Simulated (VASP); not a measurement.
# ScAlN2 (I4_1/amd) in VASP: further runs

The runs below take ScAlN2 through single point, with PBE.

Program: VASP 6.6.1. These are calculated values, not measurements. Logs are shortened: lines on timing, memory, paths and dates and some standing lists are left out, and cuts for length are marked.

## 1. The undisturbed crystal

The structure is tetragonal, space group I4_1/amd (No. 141). The conventional cell has a = 4.399 Å, b = 4.399 Å, c = 8.397 Å, α = 90.00°, β = 90.00°, γ = 90.00°. Sc (site symmetry -4m2) has 6 N at 2.20 Å as nearest neighbours. Al (site symmetry -4m2) is surrounded by 6 N at 1.99 to 2.20 Å. N (site symmetry 2mm) is surrounded by 3 Al at 1.99 to 2.20 Å and 3 Sc at 2.20 Å.

The cell comes from a database or a generator and needn't be the stable form of this composition.

## 2. Single point, PBE

The input, INCAR:

```
SYSTEM = ScAlN2
  PREC = Accurate
  ENCUT = 650
  EDIFF = 1E-7
  ISMEAR = 0
  SIGMA = 0.05
  LREAL = .FALSE.
  LASPH = .TRUE.
  NELM = 100
  ALGO = Normal
  ISIF = 2
  LWAVE = .FALSE.
  LCHARG = .FALSE.
  GGA = PE
  ADDGRID = .FALSE.
```

The input, KPOINTS:

```
Automatic mesh
0
G
  4 4 4
  0 0 0
```

The input, POSCAR:

```
ScAlN2
1.0
   -2.1994840000      2.1994840000      4.1986215000
    2.1994840000     -2.1994840000      4.1986215000
    2.1994840000      2.1994840000     -4.1986215000
Sc Al N
2 2 4
Direct
    0.0249300000      0.0218680000      0.0351080000
    0.7198370000      0.2671030000      0.4923180000
    0.4765170000      0.5115960000     -0.0129080000
    0.2484910000      0.7593750000      0.5245910000
    0.7367600000      0.7096570000     -0.0236770000
    0.0068390000      0.5017400000      0.4914030000
    0.2796040000      0.2446150000      0.0075380000
    0.4969160000      0.9859050000      0.4975910000
```

Potentials or basis: VASP PAW PBE potentials, release 64 (Sc_sv, Al, N).

Run with:

```bash
$ cat potpaw_PBE.64/Sc_sv/POTCAR potpaw_PBE.64/Al/POTCAR potpaw_PBE.64/N/POTCAR > POTCAR
$ mpirun -np 1 vasp_std > vasp.out
```

OUTCAR:

```text
SYSTEM = ScAlN2
   PREC = Accurate
   ENCUT = 650
   EDIFF = 1E-7
   ISMEAR = 0
   LREAL = .FALSE.
   LASPH = .TRUE.
   NELM = 100
   ISIF = 2
   GGA = PE

 Found     36 irreducible k-points:

 Following reciprocal coordinates:
            Coordinates               Weight
  0.000000  0.000000  0.000000      1.000000
  0.250000  0.000000  0.000000      2.000000
  0.000000  0.250000  0.000000      2.000000
  0.000000  0.250000 -0.250000      2.000000
  0.250000  0.000000 -0.250000      2.000000
  0.500000  0.000000  0.000000      1.000000
   k-points           NKPTS =     36   k-points in BZ     NKDIM =     36   number of bands    NBANDS=     29
   number of dos      NEDOS =    301   number of ions     NIONS =      8
   total plane-waves  NPLWV = 110592
   dimension x,y,z NGX =    48 NGY =   48 NGZ =   48
   dimension x,y,z NGXF=    96 NGYF=   96 NGZF=   96
   ions per type =               2   2   4
   NGX,Y,Z   is equivalent  to a cutoff of  15.27, 15.27, 15.27 a.u.
   NGXF,Y,Z  is equivalent  to a cutoff of  30.54, 30.54, 30.54 a.u.
 SYSTEM =  ScAlN2
   PREC   = accura    normal or accurate (medium, high low for compatibility)
   ISTART =      0    job   : 0-new  1-cont  2-samecut
   ICHARG =      2    charge: 1-file 2-atom 10-const
   ISPIN  =      1    spin polarized calculation?
   LNONCOLLINEAR =      F non collinear calculations
   LSORBIT =      F    spin-orbit coupling
   LASPH  =      T    aspherical Exc in radial PAW
   ENCUT  =  650.0 eV  47.77 Ry    6.91 a.u.  10.86 10.86 10.86*2*pi/ulx,y,z
   NELM   =    100;   NELMIN=  2; NELMDL= -5     # of ELM steps
   EDIFF  = 0.1E-06   stopping-criterion for ELM
   LREAL  =      F    real-space projection
   EDIFFG = 0.1E-05   stopping-criterion for IOM
   NSW    =      0    number of steps for IOM
   IBRION =     -1    ionic relax: 0-MD 1-quasi-New 2-CG
   NFREE  =      0    steps in history (QN), initial steepest desc. (CG)
   ISIF   =      2    stress and relaxation
   ISYM   =      2    0-nonsym 1-usesym 2-fastsym
   POTIM  = 0.5000    time-step for ionic-motion
   TEBEG  =    0.0;   TEEND  =   0.0 temperature during run
   PSTRESS=    0.0 pullay stress
   NELECT =      48.0000    total number of electrons
   NUPDOWN=      -1.0000    fix difference up-down
   EMIN   =  10.00;   EMAX   =-10.00  energy-range for DOS
   EFERMI =   0.00;   METHOD = LEGACY
   ISMEAR =     0;   SIGMA  =   0.05  broadening in eV -4-tet -1-fermi 0-gaus
   EFERMI_NEDOS =   21; number of points for ismear=-14 and -15
   IALGO  =     38    algorithm
   IMIX   =      4    mixing-type and parameters
     AMIX     =   0.40;   BMIX     =  1.00
     AMIX_MAG =   1.60;   BMIX_MAG =  1.00
  volume/ion in A,a.u.               =      10.16        68.54
  Fermi-wavevector in a.u.,A,eV,Ry     =   1.373681  2.595880 25.674176  1.886999
  Thomas-Fermi vector in A             =   2.499176
   LORBIT       =      0    0 simple, 1 ext, 2 COOP (PROOUT), +10 PAW based schemes
   GGA     = PE    functional components
   LHFCALC =     F    Hartree Fock is set to
   AEXX    =    0.0000 exact exchange contribution
   IVDW    =     0    specifies the selected vdW correction
   LEPSILON=     F    determine dielectric tensor
   LRPA    =     F    only Hartree local field effects (RPA)
 non-spin polarized calculation
 Gauss-broadening in eV      SIGMA  =   0.05
  energy-cutoff  :      650.00
  volume of cell :       81.25
 maximum number of plane-waves:      3102
 NGX is ok and might be reduce to    48
   NGX = 21   NGY = 21   NGZ = 21

 number of electron      48.0000000 magnetization

 Free energy of the ion-electron system (eV)
  ---------------------------------------------------
  ext. energy  EPLUGINS =         0.00000000
  ---------------------------------------------------
  free energy    TOTEN  =       -64.22446450 eV

  energy without entropy =      -64.22446450  energy(sigma->0) =      -64.22446450

 E-fermi :   7.2575     XC(G=0): -11.9082

 val. band max:        7.0134181202   @ k =   0.0000   0.0000   0.0000
 cond. band min:       8.3392768303   @ k =   0.5000   0.5000   0.5000
 fundamental gap:      1.3258587101
 Fermi energy:         7.2575444815

 k-point     1 :       0.0000    0.0000    0.0000
  band No.  band energies     occupation
      1     -40.8388      2.00000
      2     -40.4938      2.00000
      3     -19.7815      2.00000
      4     -19.5907      2.00000
      5     -19.5671      2.00000
      6     -19.3020      2.00000
[... 21 lines left out ...]
     28      10.9540      0.00000
     29      11.2616      0.00000

 k-point     2 :       0.2500    0.0000    0.0000
  band No.  band energies     occupation
      1     -40.8333      2.00000
      2     -40.4988      2.00000
      3     -19.7727      2.00000
      4     -19.6226      2.00000
      5     -19.6025      2.00000
      6     -19.2877      2.00000
[... 21 lines left out ...]
     28      11.6713      0.00000
     29      11.8244      0.00000

 k-point     3 :       0.0000    0.2500    0.0000
  band No.  band energies     occupation
      1     -40.8352      2.00000
      2     -40.4968      2.00000
      3     -19.7743      2.00000
      4     -19.6323      2.00000
      5     -19.5762      2.00000
      6     -19.3041      2.00000
[... 21 lines left out ...]
     28      11.6124      0.00000
     29      11.7950      0.00000

 k-point     4 :       0.0000    0.2500   -0.2500
  band No.  band energies     occupation
      1     -40.8357      2.00000
      2     -40.4962      2.00000
      3     -19.8051      2.00000
      4     -19.6151      2.00000
      5     -19.5939      2.00000
      6     -19.2917      2.00000
[... 21 lines left out ...]
     28      11.4527      0.00000
     29      11.6769      0.00000

 k-point     5 :       0.2500    0.0000   -0.2500
  band No.  band energies     occupation
      1     -40.8354      2.00000
      2     -40.4965      2.00000
      3     -19.7774      2.00000
      4     -19.6329      2.00000
      5     -19.5749      2.00000
      6     -19.3037      2.00000
[... 21 lines left out ...]
     28      11.6071      0.00000
     29      11.7630      0.00000

 k-point     6 :       0.5000    0.0000    0.0000
  band No.  band energies     occupation
      1     -40.8276      2.00000
      2     -40.5040      2.00000
      3     -19.7640      2.00000
      4     -19.6742      2.00000
      5     -19.6144      2.00000
      6     -19.2691      2.00000
[... 21 lines left out ...]
     28      11.8028      0.00000
     29      11.9418      0.00000

 [... further k-points ...]

------------------------ aborting loop because EDIFF is reached ----------------------------------------

  FORCE on cell =-STRESS in cart. coord.  units (eV):
  Direction    XX          YY          ZZ          XY          YZ          ZX
  --------------------------------------------------------------------------------------
  -------------------------------------------------------------------------------------
  Total        2.9420216      2.4965228      1.2025180      0.2727584      1.5379263      0.0118218
  in kB       58.0160436     49.2309024     23.7134002      5.3787370     30.3275811      0.2331231
  external PRESSURE =      43.6534487 kB  Pullay stress =       0.0000000 kB

 VOLUME and BASIS-vectors are now :
 -----------------------------------------------------------------------------
  energy-cutoff  :      650.00
  volume of cell :       81.25
      direct lattice vectors                 reciprocal lattice vectors
    -2.199484000  2.199484000  4.198621500     0.000000000  0.227326046  0.119086705
     2.199484000 -2.199484000  4.198621500     0.227326046  0.000000000  0.119086705
     2.199484000  2.199484000 -4.198621500     0.227326046  0.227326046  0.000000000

 POSITION                                       TOTAL-FORCE (eV/Angst)
 -----------------------------------------------------------------------------------
      0.07048      0.08395      0.04908        -0.709118     -1.501655     -1.372198
      0.08706      2.07863      2.07673        -1.342894      2.534261      0.782594
      2.24825      2.09394      0.00429         0.004641      0.847044     -0.341488
      2.27751      0.03015      2.02909        -0.145090     -0.346918      1.027675
      2.08779      2.20702      1.97375         2.072181      0.048368      0.070677
      2.16936     -0.00769      0.07212         0.664775      0.643650      0.290422
     -0.06038      0.09354      2.16935        -0.241079     -2.046028      0.581712
      2.16997      0.01892      4.13661        -0.303414     -0.178722     -1.039393
 -----------------------------------------------------------------------------------
    total drift:                                0.000199      0.000031     -0.000061

  FREE ENERGIE OF THE ION-ELECTRON SYSTEM (eV)
  ---------------------------------------------------
  free  energy   TOTEN  =       -64.2244645011 eV

  energy  without entropy=      -64.2244645011  energy(sigma->0) =      -64.22446450
```

Run time: 2.8 min. Hardware: 1 thread of AMD EPYC 9R14 (Zen 4), shared host; peak memory 0.35 GiB.

The run converged, but some of its settings lie outside the range that counts as converged, so its numbers aren't taken as properties of the crystal.

What came out:

```
Free energy            : -64.2245 eV
Pressure               : 4.4 GPa
Largest force          : 2.973 eV/Å
Band gap on the k mesh : 1.33 eV, indirect (least direct gap 1.77 eV)
```

Caveat: the k mesh is coarse (spacing up to 0.50 Å⁻¹), so the values aren't converged.

(Part 1 of 2 ends here.)
